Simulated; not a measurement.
Runs of the program on TePd. It takes space group P6_3/mmc (No. 194, hexagonal). The conventional cell has a = 4.152 Å, b = 4.152 Å, c = 5.672 Å, α = 90.00°, β = 90.00°, γ = 120.00°. Te (site symmetry -6m2) has 6 Pd at 2.79 Å as nearest neighbours. Pd (site symmetry -3m) has 6 Te at 2.79 Å and 2 Pd at 2.84 Å as nearest neighbours.

| task | level | cell | k mesh | points for each segment of the path | mesh quality | gap on the mesh (eV) | pressure (GPa) | relaxed volume (Å³/atom) |
| --- | --- | --- | --- | --- | --- | --- | --- | --- |
| band structure | HSE06 | as given | 6 × 6 × 4 | 4 | not flagged | none | 0.8 | - |
| single point | PBE0 | as given | 6 × 6 × 4 | - | not flagged | none | 0.8 | - |
| relaxation of cell and atoms | HSE06 | relaxed | 4 × 4 × 4 | - | coarse | none | 0.0 | (a) |
| relaxation of cell and atoms | PBE0 | relaxed | 4 × 4 × 4 | - | coarse | none | 0.0 | 21.41 |

Alike in all rows: potentials or basis built-in PAW; no spin polarisation; cutoff (eV) 420; smearing fermi-dirac 0.05 eV.

Q: Fill in the values left out.

A: (a) 21.40.

Caveats: some runs use coarse meshes; the PAW data sets come from PBE, with cores solved anew for the run's functional, which leaves a small shift of forces and pressure; the thresholds are loose for stress (some runs); the plane-wave basis is chosen anew once the cell has moved, so the energies of steps on either side of that aren't comparable (some runs); spin-orbit coupling is left out, which moves the levels of the heavy elements (some runs).

A k mesh can miss the band edges, and the runs leave out spin-orbit coupling on Pd, Te.

A gap of «none» marks a metal or a gap under the smearing width.

Wall time of the runs with 4 atoms in the input: PBE0 single point, 53 s; HSE06 cell relaxation, 1.7 min; PBE0 cell relaxation, 1.9 min; HSE06 band structure, 2.2 min. They ran on one NVIDIA H100 GPU, with 2 threads of AMD EPYC 7R13 (Zen 3). The times give a sense of scale, and aren't a controlled comparison. The hosts were shared with other jobs. The program was a development build.
